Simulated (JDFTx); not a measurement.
FeB2 under changes of volume

One of the cells (8.123 Å³/atom); the others are scaled copies at fixed shape and fractional positions:

```
Fe B
1.0
     3.04500    0.00000    0.00000
    -1.52250    2.63705    0.00000
     0.00000    0.00000    3.03500
Fe B
1 2
Direct
  0.00000 0.00000 0.00000
  0.66667 0.33333 0.50000
  0.33333 0.66667 0.50000
```

- Program: JDFTx 1.7.0 (patched build)
- Functional: PBE
- Potentials or basis: PseudoDojo-SR-PBE-0.5-standard
- Cutoff: 1225 eV
- Density cutoff: 9796 eV
- k mesh: 10 × 10 × 9
- Occupations: fermi-dirac, width 0.05 eV
- Spin: collinear spin, ferromagnetic start
- Starting moments: [3.0, 0.0, 0.0] μB

```tsv
volume (Å³/atom)	energy over the lowest point (meV/atom)	pressure (GPa)	moment (μB per cell)
7.636	0.47	1.5	2.19
7.799	0.00	-1.8	2.39
7.961	3.32	-5.5	2.49
8.123	?	?	?
8.286	21.38	-12.4	2.64
8.448	35.60	-15.4	2.71
8.611	52.66	-18.0	2.79
```

Q: What does the run at 8.123 Å³/atom give?

A: Energy over the lowest point 10.54 meV/atom; pressure -9.1 GPa; moment 2.57 μB per cell.

Worked out: A Birch-Murnaghan fit of order 3 (a polynomial in V^(-2/3)) to the other rows has its minimum at 7.74 Å³/atom with B0 = V·E''(V) = 196 GPa (rough, since the energies scatter) at fixed shape and positions, which overstates the stiffness. It gives 10.62 meV/atom at 8.123 Å³/atom, against the run's 10.54, and -dE/dV = -8.9 GPa, against -9.1. A parabola through the other rows of the moment, of slope 0.57 μB per Å³/atom there, gives 2.58 μB, against the run's 2.57.

Energies are extrapolated to zero smearing.

Caveats: a cell with one magnetic atom can't hold antiferromagnetic order, which such compounds often take.

Cost: 7 timed runs behind this (PBE equation of state; inputs of 3 atoms) took 4 to 4.4 min of wall time each (median 4.2 min), on one thread of Intel Xeon Platinum 8488C (Sapphire Rapids). Launch command: `jdftx -c 1 -i FeB2.in -o FeB2.out`. The hosts were shared, so the times are rough.
